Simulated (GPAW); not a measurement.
The system is NaNiO2.

```xyz
4
Lattice="1.4726 0.8502 5.1728 -1.4726 0.8502 5.1728 0.0000 -1.7004 5.1728" Properties=species:S:1:pos:R:3 pbc="T T T"
Ni    0.0000    0.0000    0.0000
Na    0.0000    0.0000    7.7593
O     0.0000    0.0000   11.3446
O     0.0000    0.0000    4.1740
```

Measurements of this composition are mostly on another form, of space group No. 12.

Base run:

```yaml
Program: GPAW 26.7.0
Functional: PBEsol
Potentials_or_basis: PAW data sets generated in the run's folder for this functional
Cutoff: 600 eV
Basis: pw
k_mesh: 8 × 8 × 8
Occupations: fermi-dirac, width 0.05 eV
Spin: collinear spin, ferromagnetic start
Starting_moments: "[2.0, 0.0, 0.0, 0.0] μB"
```

Its results: band gap on the k mesh none (metal or under the smearing width); pressure -2.9 GPa; net moment 1.00 μB per cell; site moments Ni +0.75; Na +0.01; O +0.08 μB; largest force 0.175 eV/Å.

Task: The run is repeated on the same cell with these changes: functional from PBEsol to LDA; potentials or basis from PAW data sets generated in the run's folder for this functional to the program's PAW data sets (release 1.2.1) made for this functional. What comes out?

Result: Band gap on the k mesh none (metal or under the smearing width); pressure -10.8 GPa; net moment 1.00 μB per cell; site moments Ni +0.72; Na +0.01; O +0.09 μB; largest force 0.468 eV/Å.

Caveats: the cutoff is short for stress and forces, so pressures can be off by a GPa or more; the stock nickel data set gives pressures a few GPa off other programs; a cell with one magnetic atom can't hold antiferromagnetic order, which such compounds often take; semilocal functionals often make such compounds metallic where correlation or magnetic order opens a gap, which also shifts bond lengths.

Not every run made on this cell is shown here.

Wall-clock times with 4 atoms in the input: LDA single point, 3.5 min; PBEsol single point, 4 min. They ran on one thread of Arm Neoverse V1. Each time covers all that its run computed. The hosts were shared with other jobs.
